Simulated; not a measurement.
In2Au: the effect of functional

Crystal: In2Au.

```xyz
3
Lattice="0.0000 3.2938 3.2938 3.2938 0.0000 3.2938 3.2938 3.2938 0.0000" Properties=species:S:1:pos:R:3 pbc="T T T"
Au    0.0000    0.0000    0.0000
In    4.9407    4.9407    4.9407
In    1.6469    1.6469    1.6469
```

The cell isn't the ideal one: volume scaled by 1.04.

Alike in all runs:

* Program: an electronic-structure code
* Task: single point
* Potentials or basis: built-in PAW
* k mesh: 7 × 7 × 7
* Occupations: fermi-dirac, width 0.05 eV
* Spin: no spin polarisation

```csv
functional,cutoff,pressure (GPa)
LDA,420 eV (not typed: the program's choice for these potentials),-3.2
PBE,420 eV (not typed: the program's choice for these potentials),3.3
PBEsol,420 eV (not typed: the program's choice for these potentials),?
r2SCAN,500 eV (not typed: the program's choice for these potentials),-0.2
```

**Question.** What does the run with functional PBEsol give?

**Answer.** Pressure -0.9 GPa.

Caveats: the PAW data sets come from PBE, with cores solved anew for the run's functional, which leaves a small shift of forces and pressure (some runs).

Timing: 4 timed runs behind this (inputs of 3 atoms) needed 0.85 to 2.1 s of wall time each, on 1 to 2 threads of Intel Xeon Platinum 8488C (Sapphire Rapids) or Intel Xeon at 2.3 GHz. The hosts were shared, so the times are rough. The program was a development build.
